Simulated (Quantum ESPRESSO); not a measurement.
**YbS under changes of volume**

One of the cells (22.870 Å³/atom); the others are scaled copies at fixed shape and fractional positions:

```xyz
2
Lattice="0.0000 2.8385 2.8385 2.8385 0.0000 2.8385 2.8385 2.8385 0.0000" Properties=species:S:1:pos:R:3 pbc="T T T"
Yb    2.8385    2.8385    2.8385
S     0.0000    0.0000    0.0000
```

| Property | Result |
| --- | --- |
| Program | Quantum ESPRESSO 7.5 |
| Functional | PBEsol |
| Potentials or basis | SSSP 1.3 efficiency PBE |
| Cutoff | 748 eV |
| Density cutoff | 5987 eV |
| k mesh | 8 × 8 × 8 |
| Occupations | fermi-dirac, width 0.05 eV |
| Spin | collinear spin, ferromagnetic start |
| Starting moments | [1.0, 0.0] μB |

```tsv
volume (Å³/atom)	energy over the lowest point (meV/atom)	pressure (GPa)
21.498	0.00	-4.3
21.955	13.35	-5.3
22.413	?	?
22.870	48.81	-7.2
23.327	70.27	-8.0
23.785	93.80	-8.7
24.242	119.15	-9.2
```

Question: What does the run at 22.413 Å³/atom give?

Answer: Energy over the lowest point 29.73 meV/atom; pressure -6.4 GPa.

Worked out: A Birch-Murnaghan fit of order 3 (a polynomial in V^(-2/3)) to the other rows has no minimum within the range. It gives 29.76 meV/atom at 22.413 Å³/atom, against the run's 29.73, and -dE/dV = -6.2 GPa, against -6.4.

Energies are extrapolated to zero smearing.

Caveats: the potentials were made for another functional, which shifts forces and pressure; without U or exact exchange the f levels are misplaced, which can shift volumes.

Timing: 7 timed runs behind this (PBEsol single point; inputs of 2 atoms) needed 64 to 96 s of wall time each (median 78 s), on 2 MPI ranks of Arm Neoverse V2. Launch command: `OMP_NUM_THREADS=1 mpirun -n 2 pw.x -nk 2 -in pw.in > pw.out`. The hosts were shared, so the times are rough.
